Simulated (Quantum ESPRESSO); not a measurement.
Wanted: the native input for a Quantum ESPRESSO 7.5 run.

- Task: work function
- Functional: PBE
- Potentials or basis: PseudoDojo 0.4.1 SR PBE standard
- Cutoff: 1143 eV
- Density cutoff: 4572 eV
- k mesh: 9 × 9 × 1
- Occupations: fermi-dirac, width 0.05 eV
- Spin: no spin polarisation
- Boundary across the vacuum: none
- Mixing mode: local-TF
- Mixing beta: 0.3
- Most SCF iterations: 150
- SCF threshold: 5e-09 Ry

The system is Ti4Ag, a slab with vacuum.

```xyz
5
Lattice="2.9453 0.0000 0.0000 0.0000 2.9453 0.0000 0.0000 0.0000 22.7681" Properties=species:S:1:pos:R:3 pbc="T T T"
Ti    1.4727    1.4727    7.5000
Ti    0.0000    0.0000    9.3561
Ag    1.4727    1.4727   11.3840
Ti    0.0000    0.0000   13.4120
Ti    1.4727    1.4727   15.2681
```

The input as run:

pw.in

```
&CONTROL
  calculation = 'scf'
  prefix = 'pwscf'
  outdir = './tmp'
  pseudo_dir = './pseudo'
  tprnfor = .true.
  disk_io = 'low'
/
&SYSTEM
  ibrav = 0
  celldm(1) = 8
  nat = 5
  ntyp = 2
  ecutwfc = 84
  nbnd = 45
  occupations = 'smearing'
  smearing = 'fd'
  degauss = 0.00367493
/
&ELECTRONS
  conv_thr = 5d-09
  electron_maxstep = 150
  mixing_beta = 0.3
  mixing_mode = 'local-TF'
/
ATOMIC_SPECIES
Ti    47.8670 Ti.upf
Ag   107.8682 Ag.upf
CELL_PARAMETERS alat
  0.6957329650908   0.0000000000000   0.0000000000000
  0.0000000000000   0.6957329650908   0.0000000000000
  0.0000000000000   0.0000000000000   5.3781750782403
ATOMIC_POSITIONS crystal
Ti     0.5000000000    0.5000000000    0.3294088080
Ti     0.0000000000    0.0000000000    0.4109310593
Ag     0.5000000000    0.5000000000    0.5000000000
Ti     0.0000000000    0.0000000000    0.5890689407
Ti     0.5000000000    0.5000000000    0.6705911920
K_POINTS automatic
9 9 1 0 0 0
```

pp_density.in

```
&INPUTPP
  prefix = 'pwscf'
  outdir = './tmp'
  filplot = 'density.dat'
  plot_num = 0
/
&PLOT
  nfile = 1
  filepp(1) = 'density.dat'
  iflag = 3
  output_format = 6
  fileout = 'density.cube'
/
```

pp_potential.in

```
&INPUTPP
  prefix = 'pwscf'
  outdir = './tmp'
  filplot = 'potential.dat'
  plot_num = 11
/
&PLOT
  nfile = 1
  filepp(1) = 'potential.dat'
  iflag = 3
  output_format = 6
  fileout = 'potential.cube'
/
```

pp_elf.in

```
&INPUTPP
  prefix = 'pwscf'
  outdir = './tmp'
  filplot = 'elf.dat'
  plot_num = 8
/
&PLOT
  nfile = 1
  filepp(1) = 'elf.dat'
  iflag = 3
  output_format = 6
  fileout = 'elf.cube'
/
```

Potentials or basis: PseudoDojo 0.4.1 SR PBE standard.

Run with:

```sh
$ OMP_NUM_THREADS=1 pw.x -in pw.in > pw.out
$ OMP_NUM_THREADS=1 pp.x -in pp_density.in > pp_density.out
$ OMP_NUM_THREADS=1 pp.x -in pp_potential.in > pp_potential.out
$ OMP_NUM_THREADS=1 pp.x -in pp_elf.in > pp_elf.out
```

It gave:

* Largest force: 0.487 eV/Å
* Band gap on the k mesh: none (metal or under the smearing width)
* Work function of the upper face: 3.98 eV
* Work function of the lower face: 3.98 eV

Run time: 7.6 min on 1 thread of Arm Neoverse V1, on a shared host, peak memory 0.4 GiB.
